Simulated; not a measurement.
## Two-dimensional strain map in HfPd

These are results of DFT PBE, scalar-relativistic, plane waves, PAW, not measurements. Cutoff 420 eV, Γ-centred 14×14×14 k-points, Gaussian smearing of 0.15 eV. Spin–orbit coupling is left out, which can shift energies with elements as heavy as these. No spin polarisation. Energies are free energies at this smearing, counted from the undisturbed cell; pressure is positive in compression.

Reference structure (as given, not relaxed at this level; it stands at 3.6 GPa, and it needn't be the usual structure):

```xyz
2
Lattice="3.3056 0.0000 0.0000 0.0000 3.3056 0.0000 0.0000 0.0000 3.3056" Properties=species:S:1:pos:R:3 pbc="T T T"
Hf    0.0000    0.0000    0.0000
Pd    1.6528    1.6528    1.6528
```

The cell is strained by p along both x and y and by q along z, fractional coordinates fixed. Points are written (p, q).

Energy above the undisturbed cell in meV/atom (a dash: not computed):

```csv
p \ q,-0.030,-0.015,0.000,0.030
-0.030,119.7,87.5,61.3,25.3
0.000,21.6,–,0.0,-2.8
0.030,-1.4,–,7.8,31.2
```

Pressure in GPa:

| p \ q | -0.030 | -0.015 | 0.000 | 0.030 |
| --- | --- | --- | --- | --- |
| -0.030 | 22.1 | 18.4 | 15.0 | 8.9 |
| 0.000 | 8.9 | – | 3.6 | -1.0 |
| 0.030 | -1.1 | – | -5.1 | -8.6 |

Run times: 10 of the runs behind this (PBE single point; inputs of 2 atoms) needed 5.9 to 16 s of wall time each (median 13 s), on one thread (processor not recorded). The program was a development build.
